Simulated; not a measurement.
This script makes an equation of state with a fit of ZrRh, space group P4/mmm with the program's Python interface.

The script, `run_eos.py`:
```python
# -*- coding: utf-8 -*-
'''Energy against volume for ZrRh, with a fit.'''

import dft as az
import numpy as np

FUNCTIONAL = 'pbesol'
ECUT = 550
MESH = (7, 7, 7)

vectors0 = np.array([
    [3.246242, 0.0, 0.0],
    [0.0, 3.246242, 0.0],
    [0.0, 0.0, 3.351264],
])
sites = [
    ('Zr', (0.0, 0.0, 0.5)),
    ('Rh', (0.5, 0.5, 0.0)),
]


def make_crystal(cell):
    crystal = az.Crystal(lattice=az.Lattice.of(cell))
    for symbol, position in sites:
        crystal = crystal.atom(symbol, position)
    return crystal

# uniform scaling of the cell
volumes, energies, pressures = [], [], []
for scale in np.linspace(0.95, 1.07, 5):
    cell = vectors0 * scale ** (1 / 3)
    calc = (
        make_crystal(cell).calculation()
        .functional(FUNCTIONAL)
        .pseudopotentials('paw')
        .basis(ECUT)
        .occupations(az.OccupationsMethod.COLD)
        .kpoints(*MESH)
        .stress()
    )
    r = calc.run().report
    volumes.append(abs(np.linalg.det(cell)) / len(sites))
    energies.append(r['free_energy_ev'] / len(sites))
    pressures.append(np.trace(r['stress_gpa']) / 3)
    print(f'V = {volumes[-1]:8.4f} A^3/atom  F = {energies[-1]:.5f} eV/atom  P = {pressures[-1]:8.3f} GPa')

# third-order Birch-Murnaghan: a cubic in V^(-2/3)
x = np.array(volumes) ** (-2 / 3)
poly = np.polynomial.Polynomial.fit(x, energies, 3).convert()
roots = poly.deriv().roots()
x0 = min((r.real for r in roots if abs(r.imag) < 1e-9 and poly.deriv(2)(r.real) > 0), key=lambda r: abs(r - x.mean()))
v0 = x0 ** -1.5
b0 = 4 / 9 * poly.deriv(2)(x0) * v0 ** (-7 / 3) * 160.21766
b1 = 4 + 2 / 3 * x0 * poly.deriv(3)(x0) / poly.deriv(2)(x0)
print(f'V0 = {v0:.4f} A^3/atom, B0 = {b0:.1f} GPa, dB/dP = {b1:.2f}')
```

Its results, one of them left out:

| V (Å³/atom) | F less the lowest row shown (meV/atom) |
| --- | --- |
| 16.775 | ? |
| 17.305 | 0.00 |
| 17.835 | 11.06 |
| 18.364 | 37.42 |
| 18.894 | 76.83 |

What is the missing energy at 16.775 Å³ an atom?

A third-order Birch-Murnaghan fit, E = E0 + (9 V0 B0 / 16) [(t - 1)³ B' + (t - 1)² (6 - 4t)] with t = (V0/V)^(2/3), through the 4 rows shown gives V0 = 17.229 Å³, B0 = 180.0 GPa, B' = 4.17 and E0 = -0.18 meV. At V = 16.775 Å³, t = 1.01798, and the fit extrapolates to 6.86 meV. The run gave 6.79 meV, a miss of 0.08 meV.

Shape and fractional positions are held along the curve, so the bulk modulus is an upper value where they are free to relax. The mesh is modest for a metal, so energies can be off by several to tens of meV an atom and pressures by half a GPa or more; differences at equal mesh fare better. Pressure is positive in compression. This cell is a computed structure, which may not be the phase found in nature. Timing: 11 s on 1 thread of Arm Neoverse V1, on a shared host, peak memory 0.41 GiB.

(A comment or docstring line of the script was reworded after the run, the code is as it ran.)
